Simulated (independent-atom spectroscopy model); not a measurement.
# Simulated characterisation of KSc₂F₇

Density 3.102 g/cm³ (from a DFT-relaxed cell); formula mass 262 g/mol; mass fractions K 14.9 %, Sc 34.3 %, F 50.8 %.

**Photoelectron survey.** Peak areas are calculated for a homogeneous solid (computed cross sections, dipole angular factors, TPP-2M paths, tabulated binding energies of the elements, no chemical shifts). The TPP-2M gap parameter is set to 0, which shortens the paths if the solid is an insulator. At this photon energy non-dipole terms are ignored and TPP-2M is extrapolated. Listed are full shells bound by more than 14 eV, with kinetic energy above 150 eV and area above 1 % of the strongest (a doublet is listed only if both partners pass the cuts on binding and kinetic energy, and then whole if its stronger partner passes 1 %); Auger lines and the 2s levels of N, O and F are left out, and shallow levels are bands in real solids.

Conditions: photon energy 9251.7 eV, 45° between source and analyser.

| binding energy (eV) | assignment | relative intensity |
| --- | --- | --- |
| 51.1 | Sc 3s | 1.6 |
| 294.6 | K 2p3/2 | 1.0 |
| 297.3 | K 2p1/2 | 0.54 |
| 378.6 | K 2s | 4.1 |
| 398.7 | Sc 2p3/2 | 3.6 |
| 403.6 | Sc 2p1/2 | 1.9 |
| 498.0 | Sc 2s | 11.8 |
| 685.4 | F 1s | 20.5 |
| 3608.4 | K 1s | 40.3 |
| 4492.0 | Sc 1s | 100.0 |

**Electron mean free paths.** Computed with TPP-2M (inelastic) and free-atom Dirac partial waves (elastic, transport); the effective attenuation length for overlayers is L = λ(1 − 0.738 ω) with albedo ω = λ/(λ + λ_tr). The TPP-2M gap parameter is set to 0, which shortens the paths if the solid is an insulator. Both formulas are extrapolated above 2 keV.

TPP-2M valence count per formula unit: 56; free-electron plasmon energy 23.4 eV.

```csv
energy (eV),inelastic λ (nm),elastic (nm),transport (nm),albedo,attenuation length (nm)
300,0.959,0.672,2.25,0.298,0.748
546,1.44,0.963,5.00,0.223,1.20
700,1.72,1.12,7.09,0.195,1.47
2000,3.89,2.31,34.8,0.101,3.60
3000,5.40,3.13,66.7,0.075,5.11
5000,8.26,4.70,155,0.050,7.95
7580,11.7,6.66,316,0.036,11.4
10000,14.9,8.40,507,0.028,14.6
```

**X-ray optical constants.** Calculated from Henke scattering factors for independent atoms, n = 1 − δ + iβ; rough below about 100 eV and near edges. The attenuation length counts photoabsorption alone, and no critical angle is given where β exceeds 0.3 δ.

```
hν (eV)          δ          β  attenuation length (μm)  critical angle (°)
   52.7  1.123e-01  8.455e-02                   0.0221                   –
   84.4  4.562e-02  2.660e-02                   0.0440                   –
    110  2.959e-02  1.345e-02                   0.0667                   –
  392.4  1.380e-03  6.671e-04                    0.377                   –
    483  1.879e-03  8.388e-04                    0.244                   –
  676.8  9.315e-04  3.124e-04                    0.467                   –
 1486.7  2.788e-04  4.098e-05                     1.62                1.35
 2984.3  6.735e-05  3.080e-06                     10.7               0.665
 9251.7  7.215e-06  2.095e-07                     50.9               0.218
```

The total electron density is 0.884 per Å³.

**Core-loss edges.** Simulated for a thin specimen: atoms × partial cross section (first Born approximation, Dirac-Hartree-Slater continuum), single scattering, no white lines or giant resonances. Listed are K, p, d and f edges from 35 to 3200 eV; where a pair is split by more than 0.35 of the window only the lower edge is given, and overlap of windows is ignored.

Conditions: 100 keV beam, collection semi-angle 10 mrad, window 100 eV.

```
edge (eV)  assignment  relative intensity  cross section (b)
      295      K L2,3               100.0              21200
      399     Sc L2,3                86.7               9180
      685         F K                24.4                739
```
